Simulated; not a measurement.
**KYbS₂ (NaFeO2-type structure): what the numbers say**

**What was measured.** A measured cell of trigonal KYbS2 (space group R-3m) at 301 K, from the Crystallography Open Database (2015, doi:10.1107/S2053229615011833), has a, c = 3.962, 21.810 Å and 24.70 Å³/atom.

Computed with an electronic-structure code (plane waves, PAW, 420 eV cutoff): PBE+U (U_eff = 6 eV on Yb 4f), scalar-relativistic, collinear spin, Γ-centred 8×8×8 mesh, 0.05 eV Gaussian smearing; PAW files: the program's generated set soft_2.

The start was a prototype's sites filled with these elements; the Crystallography Open Database holds the compound in this structure.

The relaxed structure (symmetry read at 0.01 Å). It takes space group R-3m (No. 166, trigonal). The conventional cell has a = 4.021 Å, b = 4.021 Å, c = 21.865 Å, α = 90.00°, β = 90.00°, γ = 120.00°. K (site symmetry -3m) is surrounded by 6 S at 3.20 Å. Around Yb (site symmetry -3m) lie 6 S at 2.73 Å. Around S (site symmetry 3m) lie 3 Yb at 2.73 Å. (Neighbours are counted to 15 % beyond the shortest distance.)

Results at this level of theory:

| Quantity | Value |
| --- | --- |
| Volume | 25.52 Å³/atom |
| Band gap | 0.11 eV (close to the smearing width) |
| Smallest direct gap | 0.36 eV (over both spins) |
| Magnetic state | ferromagnetic |
| Site spin moments | Yb 0.88 μB |
| Spin moment of the cell | 1.00 μB |
| Bader charges | K 0.79; Yb 1.86; S -1.33 e |
| f electrons (orthogonalised atomic orbitals) | Yb 13.13 |
| Bulk modulus (Birch–Murnaghan) | 41 GPa |
| Pressure derivative B0′ | 5.0 |

Formal charges K⁺, Yb³⁺, S²⁻ leave Yb³⁺ with an open 4f¹³ shell. A part-filled shell gives a gap only if something splits it: here the Hubbard U pushes the occupied f orbitals down and the empty ones up, perhaps past the metal's d band, and the gap is 0.11 eV (close to the smearing width).

Hund's first rule gives Yb³⁺ with 13 f electrons 1 unpaired spin, a spin moment of 1 μB; the run has 0.88 μB on Yb (atomic spheres) and 13.13 f electrons on orthogonalised orbitals. The moment is close to the ion's, so in this run the shell is localised and nearly fully polarised. Without spin–orbit coupling the orbital moment, which adds to the spin in such a shell (free ion: L = 3 beside 2S = 1), is missing, so this isn't the moment that neutrons would see.

Bader charges against formal ones: K +0.79 (+1), Yb +1.86 (+3), S −1.33 (−2). The cations give up 66 % of the formal charge; Bader charges stay under formal ones because the anions' density reaches into the cations' basins.

Task: How stiff is it, in energy terms?

Result: B0·V0 = 41.3 GPa × 25.51 Å³ = 6.57 eV/atom sets the scale: near the minimum ΔE ≈ ½ B0 V0 x², with x = V/V0 − 1, and a pressure of 0.4 GPa squeezes the volume by about 1 %. At the ends of the curve: x = −5.5 % predicts 9.8 meV/atom and the run gives 11.0; x = +10.0 % predicts 33.1 meV/atom and the run gives 27.3. The curve is steeper than the parabola on the compressed side and flatter on the expanded side: the bulk modulus rises with pressure.

**Against experiment.** PBE+U gives 4.021, 21.865 Å and 25.52 Å³/atom, +3.3 % in volume (+1.1 % in length) from the database's cell. The axes miss by +1.5 %, +0.3 %. PBE tends to overestimate volumes, and a Hubbard U, which takes the open shell out of the bonding, usually adds to that.

With a Hubbard U or exact exchange the result depends on the state in which the open shell ends, and a lower one can't be excluded. Spin–orbit coupling, which matters for such heavy elements, is left out. Site moments are of spin, integrated over atomic spheres.

Time and hardware: 8 of the runs behind this (inputs of 4 atoms) took 42 to 69 s of wall time each (median 52 s), on 2 threads of Intel Xeon Platinum 8488C (Sapphire Rapids). Launch command: `dft run input.yaml --threads 2 --pin off --max-ram 2662MiB --backend cpu --events-out ev --progress --plain --runs-dir out`. The hosts were shared with other jobs. The program was a development build.
